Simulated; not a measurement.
Structure optimisation: dysprosium, hcp

Method: DFT, PBEsol, plane waves (420 eV) with PAW, scalar-relativistic. (PAW data from PBE, frozen cores regenerated.)

k-point mesh 10×10×6, Fermi-Dirac smearing 0.05 eV, starting moments 5.00, -5.00 μB. Cell and atoms relax.

Starting structure:

```yaml
crystal:
  lattice:
    - [3.5902995639, 0.0, 0.0]
    - [-1.7951497819, 3.1092906295, 0.0]
    - [0.0, 0.0, 5.6475]
  atoms:
    - { symbol: Dy, position: [0.3333333333, 0.6666666667, 0.25], spin: 5.0 }
    - { symbol: Dy, position: [0.6666666667, 0.3333333333, 0.75], spin: -5.0 }
hamiltonian:
  xc: pbesol
  pseudopotentials:
    kind: paw
    paw:
      Dy: "pseudopotentials/Dy.paw"
basis:
  ecutwfc: 420
  fft_grid_basis: typed
kpoints:
  mp_grid: { grid: [10, 10, 6], shift: [0, 0, 0] }
magnetization:
  spin_polarized: true
scf:
  occupations: { method: fermi_dirac, width: 0.05 }
relax:
  max_steps: 60
  f_tol: 0.01
  cell: {}
```

Question: What cell does the relaxation end in?

Answer: P6_3/mmc (spin ignored) with a = 3.508 Å, c = 5.638 Å (c/a = 1.607); 30.04 Å³ per atom against 31.52 at the start (-4.7 %).

Question: How much energy does the relaxation gain?

Answer: 7.7 meV per atom.

Question: Which magnetic state does it end in?

Answer: antiferromagnetic, largest moment 4.76 μB in the atomic sphere; moments 4.76, -4.76 μB.

The f occupation was not exhaustively searched.

Cost: the PBEsol relaxation behind this (2 atoms in its input) needed 38 s of wall time on 4 threads of Arm Neoverse V2, with a peak memory of 0.54 GiB. The command was `dft run input.yaml --threads 4 --pin off --max-ram 8192MiB --backend cpu --events-out ev --progress --plain --runs-dir out`. The host was shared with other jobs. The program was a development build.
